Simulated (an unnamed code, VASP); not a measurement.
**Cross-check of InGaAs2 (In0.525Ga0.475As, zinc blende) between VASP and the unnamed code**

Aim: how closely do two programs agree when they are given the same cell, functional and k mesh? The cell is invented: As first built, before any earlier steps moved the atoms or strained the cell (in the runner's words): 1x2x2 conventional cells of the InAs type (32 atoms: 8 Ga, 16 As, 8 In); In/Ga share their sites, the best of 600 random draws by like-pair counts in two shells; start lattice by linear mixing of the end members' cells; atoms moved at random by 0.02 A. It may not be a known or stable phase. The structure shown is the end of the unnamed-code relaxation below.

Program: the unnamed code. Level of theory: plane waves, with VASP 6.6.1 beside it; PBE and PBE with D3(BJ). Results are calculated unless marked as measured.

### Step 1. The starting structure

The cell holds 32 atoms: 8 Ga, 16 As and 8 In. Cell: a = 5.964 Å, b = 11.928 Å, c = 11.928 Å, α = 89.9°, β = 90.0°, γ = 90.0°. It derives from InAs (InAs type, space group 216), repeated 1×2×2. As first built, before any earlier steps moved the atoms or strained the cell (in the runner's words): 1x2x2 conventional cells of the InAs type (32 atoms: 8 Ga, 16 As, 8 In); In/Ga share their sites, the best of 600 random draws by like-pair counts in two shells; start lattice by linear mixing of the end members' cells; atoms moved at random by 0.02 A.

### Step 2. The unnamed code: relaxation, PBE

Unnamed-code runs on PAW files that the input asks for by source.

This run makes the geometry at which the two programs are then compared.

Input file input.yaml:

```yaml
crystal:
  lattice:
    - [5.96363, -0.00029, -0.00018]
    - [-0.00058, 11.9284, 0.00712]
    - [-0.00036, 0.00712, 11.92826]
  atoms:
    - { symbol: Ga, position: [0.49763, 0.99554, 0.25471] }
    - { symbol: Ga, position: [0.49762, 0.24997, 0.00031] }
    - { symbol: Ga, position: [0.00048, 0.99113, 0.49629] }
    - { symbol: Ga, position: [0.00059, 0.75386, 0.25909] }
    - { symbol: Ga, position: [0.00045, 0.50873, 0.50424] }
    - { symbol: Ga, position: [0.00061, 0.74594, 0.74153] }
    - { symbol: Ga, position: [0.49766, 0.50436, 0.74587] }
    - { symbol: Ga, position: [0.49797, 0.74995, 0.50031] }
    - { symbol: As, position: [0.25039, 0.11083, 0.37723] }
    - { symbol: As, position: [0.26207, 0.37038, 0.12079] }
    - { symbol: As, position: [0.71951, 0.12322, 0.12696] }
    - { symbol: As, position: [0.77002, 0.38274, 0.38302] }
    - { symbol: As, position: [0.26224, 0.12942, 0.87982] }
    - { symbol: As, position: [0.25016, 0.38909, 0.62344] }
    - { symbol: As, position: [0.77008, 0.11711, 0.61749] }
    - { symbol: As, position: [0.7195, 0.37661, 0.87358] }
    - { symbol: As, position: [0.23897, 0.63236, 0.38275] }
    - { symbol: As, position: [0.25029, 0.87304, 0.13942] }
    - { symbol: As, position: [0.77018, 0.63266, 0.1331] }
    - { symbol: As, position: [0.7451, 0.87343, 0.37673] }
    - { symbol: As, position: [0.25045, 0.62686, 0.8612] }
    - { symbol: As, position: [0.23886, 0.86748, 0.61784] }
    - { symbol: As, position: [0.74512, 0.62642, 0.6238] }
    - { symbol: As, position: [0.7701, 0.86718, 0.86743] }
    - { symbol: In, position: [0.99992, 0.99958, 0.00486] }
    - { symbol: In, position: [0.99986, 0.24528, 0.25065] }
    - { symbol: In, position: [0.99988, 0.25445, 0.75001] }
    - { symbol: In, position: [0.50174, 0.99578, 0.7461] }
    - { symbol: In, position: [0.50163, 0.25001, 0.50037] }
    - { symbol: In, position: [0.99997, 0.50024, 0.99566] }
    - { symbol: In, position: [0.50171, 0.50409, 0.25441] }
    - { symbol: In, position: [0.50181, 0.74999, 0.00035] }
kpoints:
  mp_grid: { grid: [3, 2, 2], shift: [0.0, 0.5, 0.5] }
hamiltonian:
  xc: pbe
  pseudopotentials: { kind: paw, source: dft }
scf:
  occupations: { method: fermi_dirac, width: 0.01 }
output:
  forces: true
  stress: true
relax:
  f_tol: 0.02
  max_steps: 15
  cell: { stress_tol: 0.1 }
basis: {}
```

Run with:

```bash
$ dft run input.yaml --threads 4 --pin off --max-ram 15360MiB --backend cpu --events-out ev --progress --plain --runs-dir out
```

Numbers of over 12 decimals in the logs are rounded to 6 here.

What it wrote:

```text
The last accepted step is kept in <dir> (removed where the run ends without a failure and the disk answers)
Engine: dft, aarch64-unknown-linux-gnu
Pseudopotentials: kind: paw
Pseudopotential: Ga, paw, valence charge 21, recommended cutoff 1020 eV (normal), Ga.paw
Pseudopotential: As, paw, valence charge 15, recommended cutoff 550 eV (normal), As.paw
Pseudopotential: In, paw, valence charge 21, recommended cutoff 710 eV (normal), In.paw
Functional definition: PBE
  parameter kappa = 0.804
  parameter beta = 0.066725
  exchange = pbe_x(kappa = kappa, mu = beta*pi^2/3)
  correlation = pbe_c(beta = beta)
Crystal: 32 atoms, lattice volume = 848.535 Å³
Basis set: ecut = 1020 eV, 62709 PW (Γ), exchange–correlation on 144×288×288 points (8 copies of the dense FFT grid, shifted against one another)
Bands: 346, of which v1, the nominal top of the filled ones, is band 288 counted from 1 (287 counted from 0)
Symmetry: 1 space group operations
Space group: P1 (ITA 1), of the structure as read, at distance tolerance 9.5e-5 Å
k-points: 6 of 12 (time reversal used)
Non-local potential: Ga, projectors of the file, l = 0: 3, l = 1: 3, l = 2: 3, l = 3: 2
Non-local potential: As, projectors of the file, l = 0: 2, l = 1: 2, l = 2: 3, l = 3: 1
Non-local potential: In, projectors of the file, l = 0: 3, l = 1: 3, l = 2: 2, l = 3: 2
PAW form: soft (Blöchl's): semilocal exchange-correlation on the pseudo side does not see the compensation charge
PAW one-centre angular grid: Ga, 590 points (default); XC on 64 Gauss nodes
PAW one-centre angular grid: As, 590 points (default); XC on 64 Gauss nodes
PAW one-centre angular grid: In, 590 points (default); XC on 64 Gauss nodes
Initial density: superposition of atomic densities (chi_scale 0.1, normalization cell, long waves kept (reshape's long-wave potential 0.12 eV rms))
Initial wavefunctions: pseudopotential atomic-orbital guess
Functional: x = pbe(κ = 0.804, μ = 0.219515), c = pbe(β = 0.066725)
SCF iter   1: F=—  HF=-216759.973194 eV  |F-HF|=—  |Δ(HF+E_count)|=         —  Δρ=3.83e-2  dr2=8.44e0  ethr=3.10e-3  ⟨swp⟩=6.7  Hψ=7462  notcnv=0  defer=28
preconditioner: auto → Resta (q_TF=auto, 2.558 Å⁻¹)  ε∞=3.1  [insulator: Δε(μ)=1.033 eV  Ē_g=14.887 eV  σ=0.010 eV  W_gap=1.00  n_scr=232 (ndim 8)  ℏωp=21.6 eV  f_vac=0.075  D(μ)=0.00/eV (n_scr^D=0)  ε∞_Penn≈3.1]
SCF iter   2: F=—  HF=-216758.294420 eV  |F-HF|=—  |Δ(HF+E_count)|=    1.68e0  Δρ=1.77e-2  dr2=2.24e0  ethr=1.47e-3  ⟨swp⟩=2.0  Hψ=3292  notcnv=0  defer=308
SCF iter   3: F=—  HF=-216757.938806 eV  |F-HF|=—  |Δ(HF+E_count)|=   3.56e-1  Δρ=9.76e-3  dr2=5.51e-1  ethr=3.89e-4  ⟨swp⟩=2.7  Hψ=2684  notcnv=0  defer=308
SCF iter   4: F=—  HF=-216757.868379 eV  |F-HF|=—  |Δ(HF+E_count)|=   7.04e-2  Δρ=2.15e-3  dr2=3.28e-2  ethr=9.57e-5  ⟨swp⟩=4.0  Hψ=3543  notcnv=0  defer=308
SCF iter   5: F=—  HF=-216757.880687 eV  |F-HF|=—  |Δ(HF+E_count)|=   1.23e-2  Δρ=8.32e-4  dr2=6.44e-3  ethr=5.69e-6  ⟨swp⟩=3.2  Hψ=3627  notcnv=0  defer=310
SCF iter   6: F=—  HF=-216757.889520 eV  |F-HF|=—  |Δ(HF+E_count)|=   8.83e-3  Δρ=4.43e-4  dr2=1.63e-3  ethr=1.12e-6  ⟨swp⟩=2.0  Hψ=3490  notcnv=0  defer=310
SCF iter   7: F=—  HF=-216757.890122 eV  |F-HF|=—  |Δ(HF+E_count)|=   6.02e-4  Δρ=1.56e-4  dr2=1.41e-4  ethr=2.84e-7  ⟨swp⟩=2.0  Hψ=3532  notcnv=0  defer=310
SCF iter   8: F=—  HF=-216757.890271 eV  |F-HF|=—  |Δ(HF+E_count)|=   1.49e-4  Δρ=5.42e-5  dr2=2.34e-5  ethr=2.44e-8  ⟨swp⟩=2.0  Hψ=3494  notcnv=0  defer=310
SCF iter   9: F=—  HF=-216757.889638 eV  |F-HF|=—  |Δ(HF+E_count)|=   6.33e-4  Δρ=1.19e-5  dr2=8.05e-7  ethr=4.06e-9  ⟨swp⟩=2.0  Hψ=3366  notcnv=0  defer=310
SCF iter  10: F=—  HF=-216757.889641 eV  |F-HF|=—  |Δ(HF+E_count)|=   3.03e-6  Δρ=5.17e-6  dr2=1.60e-7  ethr=1.40e-10  ⟨swp⟩=2.0  Hψ=3452  notcnv=0  defer=310
SCF iter  11: F=-216757.889641 eV  HF=-216757.889641 eV  |F-HF|=5.70e-8  |Δ(HF+E_count)|=   3.06e-7  Δρ=2.91e-6  dr2=4.61e-8  ethr=1.74e-11  ⟨swp⟩=4.0  Hψ=6900  notcnv=0
SCF 1 converged in 11 iterations: F = -216757.889641 eV  dr2 = 4.61e-8
  greatest PAW one-centre occupation: 0.995 electrons in one spin orbital (limit 2), on the Ga atom at site 7 (counted from 0), in its partial waves of l = 0
relax step   1: F+E_penalty+E_count = -216757.88964150 eV  Δ(F+E_penalty+E_count) = +0.000e0 eV  max|allowed force component| = 5.489e-3 eV/Å  Δτ_max = 0.0000 Å  P = +0.027 GPa  Ω = 848.535 Å³  (11 SCF iters, dr2 threshold 1.00e-7 eV, accepted)
Initial density: handed on by an earlier stage of this run
Initial wavefunctions: pseudopotential atomic-orbital guess (no wavefunctions were taken with the density)
iter 1 solved again at ethr=9.25e-8 eV; its pass at ethr=3.10e-3 eV (dr2=5.33e-4 eV) is discarded
SCF iter   1: F=—  HF=-216757.890316 eV  |F-HF|=—  |Δ(HF+E_count)|=         —  Δρ=3.31e-6  dr2=4.89e-8  ethr=9.25e-8  ⟨swp⟩=4.3  Hψ=13644  notcnv=0
eigensolver tolerance schedule: the retry pair's looser diagonalisation over-reported the residual by 10893.34 of it (diagonalisation noise at 0.48 of the residual, at the tolerance the schedule requests for it); recorded, not acted on — ethr = c·dr2/N_el stays at c = 1.0e-1
[...]
SCF 2 converged in 4 iterations: F = -216757.889642 eV  dr2 = 7.18e-10
relax step   2: F+E_penalty+E_count = -216757.88964153 eV  Δ(F+E_penalty+E_count) = -3.539e-8 eV  max|allowed force component| = 5.489e-3 eV/Å  Δτ_max = 0.0000 Å  P = +0.027 GPa  Ω = 848.535 Å³  stress off target by 4.86e-2 GPa  SCF on the basis re-selected at this cell (its energy is not comparable with the rows above)  (4 SCF iters)
basis re-selected at this cell: Δ(F+E_penalty+E_count) = -3.539e-8 eV, ΔP = -0.000 GPa vs the last step (what re-selecting the basis moved, of the pressure what is left beyond the Pulay correction that the steps carried, after the strain that the cell walked since its last selection, with what the two solves' SCF thresholds leave and, on support functions, any second-order correction that the steps lacked; it is no m [...]
SCF converged after 4 iterations
Free energy (F): -216757.889642 eV
Harris-Foulkes:  -216757.889642 eV  (|F-HF|=2.91e-10)
Internal energy: -216757.889642 eV  (E = F + TS)
E sigma→0 (E₀):  -216757.889642 eV
Fermi energy:    8.506297 eV
--- Per-component energies (eV) ---
  E_band       = -16106.220220
  E_kinetic    = 16038.303452
  E_local      = -169515.312444  (includes V_loc(G=0)·N_el)
  E_nonlocal   = 26479.614086
  E_hartree    = 64313.897599
  E_xc         = -5295.301678
  E_vxc        = -5579.866526  (∫ρ·V_xc dr)
  E_paw        = -80299.578547  (= ΣΔE_a)
  E_vpaw       = -12156.757610  (= ΣTr[D̂ρ^β])
  E_aug_tail   = 0.001320  (compensation charges beyond the density's cutoff)
  E_ewald      = -68479.513430
  E_smearing   = -0.000000  (= −TS)
  E_closure    = -0.000000  (closes the sum)
  Σ components = -216757.889642   (vs F -216757.889642, Δ=0.00e0)
--- Forces (eV/Å), atoms counted from 1 ---
  atom   1  Ga     0.00035310    -0.00239693     0.00184816
  atom   2  Ga    -0.00163048    -0.00160977     0.00010345
  atom   3  Ga    -0.00272965    -0.00208422    -0.00006661
  atom   4  Ga    -0.00461938     0.00047173     0.00238426
  atom   5  Ga    -0.00383489     0.00122121    -0.00106280
  atom   6  Ga    -0.00548865    -0.00003035    -0.00288179
  atom   7  Ga    -0.00001429     0.00218156    -0.00181417
  atom   8  Ga    -0.00257629     0.00013062    -0.00069804
  atom   9  As     0.00050267    -0.00304224    -0.00048157
  atom  10  As     0.00139214    -0.00086364    -0.00182062
  atom  11  As     0.00015489     0.00113865    -0.00181710
  atom  12  As     0.00199329     0.00079857     0.00157178
  atom  13  As     0.00057101     0.00259539     0.00190367
  atom  14  As     0.00271162     0.00022117     0.00056667
  atom  15  As     0.00063710     0.00011465     0.00065499
  atom  16  As     0.00035194    -0.00057294     0.00130178
  atom  17  As     0.00123891     0.00167098     0.00114461
  atom  18  As     0.00243652     0.00045657     0.00290286
  atom  19  As     0.00012164     0.00061753    -0.00037327
  atom  20  As     0.00041299     0.00076454     0.00018552
  atom  21  As     0.00129455    -0.00126192    -0.00153026
  atom  22  As     0.00261601    -0.00078935    -0.00210709
  atom  23  As     0.00062790    -0.00032279     0.00207064
  atom  24  As     0.00108431    -0.00116298     0.00040554
  atom  25  In    -0.00163346     0.00364287    -0.00152740
  atom  26  In    -0.00067618     0.00292338    -0.00229668
  atom  27  In    -0.00034749    -0.00071980     0.00129517
  atom  28  In     0.00255997     0.00020931     0.00023262
  atom  29  In     0.00067381    -0.00020005    -0.00114824
  atom  30  In    -0.00130056    -0.00198048     0.00222805
  atom  31  In     0.00265627    -0.00086842    -0.00007581
  atom  32  In     0.00046314    -0.00125142    -0.00109639
  max |Σ_I F_I| component: 2.46e-6 eV/Å
--- Stress (GPa, compression-positive) ---
        0.021546       0.003177       0.002470
        0.003177       0.028881       0.018846
        0.002470       0.018846       0.029431
  P = ⅓ Tr σ = 0.0266 GPa (0.266 kbar)
--- Relaxed structure (1 steps of the walk, 1 accepted, 1 SCFs on fresh bases) ---
  F+E_penalty+E_count = -216757.88964153 eV   max|allowed force component| = 5.489e-3 eV/Å   (the final SCF, on the basis selected at the relaxed cell)
  cell:  # Å, volume = 848.5351 Å³
    - [5.96363, -0.00029, -0.00018]
    - [-0.00058, 11.9284, 0.00712]
    - [-0.00036, 0.00712, 11.92826]
  atoms:
    - { symbol: Ga, position: [0.497630, 0.995540, 0.254710] }
    - { symbol: Ga, position: [0.497620, 0.249970, 0.00031] }
    - { symbol: Ga, position: [0.00048, 0.991130, 0.496290] }
    - { symbol: Ga, position: [0.00059, 0.753860, 0.259090] }
    - { symbol: Ga, position: [0.00045, 0.508730, 0.504240] }
    - { symbol: Ga, position: [0.00061, 0.745940, 0.741530] }
    - { symbol: Ga, position: [0.497660, 0.504360, 0.745870] }
    - { symbol: Ga, position: [0.497970, 0.749950, 0.500310] }
    - { symbol: As, position: [0.250390, 0.110830, 0.377230] }
    - { symbol: As, position: [0.262070, 0.370380, 0.120790] }
    - { symbol: As, position: [0.71951, 0.123220, 0.126960] }
    - { symbol: As, position: [0.770020, 0.382740, 0.383020] }
    - { symbol: As, position: [0.26224, 0.129420, 0.879820] }
    - { symbol: As, position: [0.25016, 0.389090, 0.623440] }
    - { symbol: As, position: [0.77008, 0.117110, 0.617490] }
    - { symbol: As, position: [0.719500, 0.376610, 0.873580] }
    - { symbol: As, position: [0.23897, 0.632360, 0.382750] }
    - { symbol: As, position: [0.250290, 0.873040, 0.139420] }
    - { symbol: As, position: [0.77018, 0.632660, 0.133100] }
    - { symbol: As, position: [0.745100, 0.873430, 0.376730] }
    - { symbol: As, position: [0.250450, 0.626860, 0.861200] }
    - { symbol: As, position: [0.238860, 0.867480, 0.617840] }
    - { symbol: As, position: [0.745120, 0.626420, 0.623800] }
    - { symbol: As, position: [0.770100, 0.867180, 0.867430] }
    - { symbol: In, position: [0.99992, 0.999580, 0.00486] }
    - { symbol: In, position: [0.999860, 0.245280, 0.250650] }
    - { symbol: In, position: [0.999880, 0.254450, 0.750010] }
    - { symbol: In, position: [0.50174, 0.995780, 0.746100] }
    - { symbol: In, position: [0.501630, 0.250010, 0.500370] }
    - { symbol: In, position: [0.99997, 0.500240, 0.995660] }
    - { symbol: In, position: [0.501710, 0.504090, 0.254410] }
    - { symbol: In, position: [0.501810, 0.749990, 0.00035] }
```

Run time: 11 min. Hardware: 4 threads of Arm Neoverse V1, shared host; peak memory 12 GiB.

In the SCF lines HF is the Harris–Foulkes energy and dr2 the Hartree energy of the density residual, in eV; the loop may stop once dr2 is under the threshold and the program's other checks hold. Hψ counts applications of the Hamiltonian.

(Continued in part 2 of 2.)

[Lines on the potential files, build, host, timing and source positions are cut from VASP's logs without a mark.]

[Logs are printed without paths, hosts, clocks, repeated set-up lines and the standing remarks that a program may print on its own settings, such as how far it seeks lower states.]

[Hosts, paths, dates, database ids (printed as entryN), source tags and the programs' standing remarks are cut or masked in the printed files.]

[VASP runs that did not converge can be left out without a line of their own.]
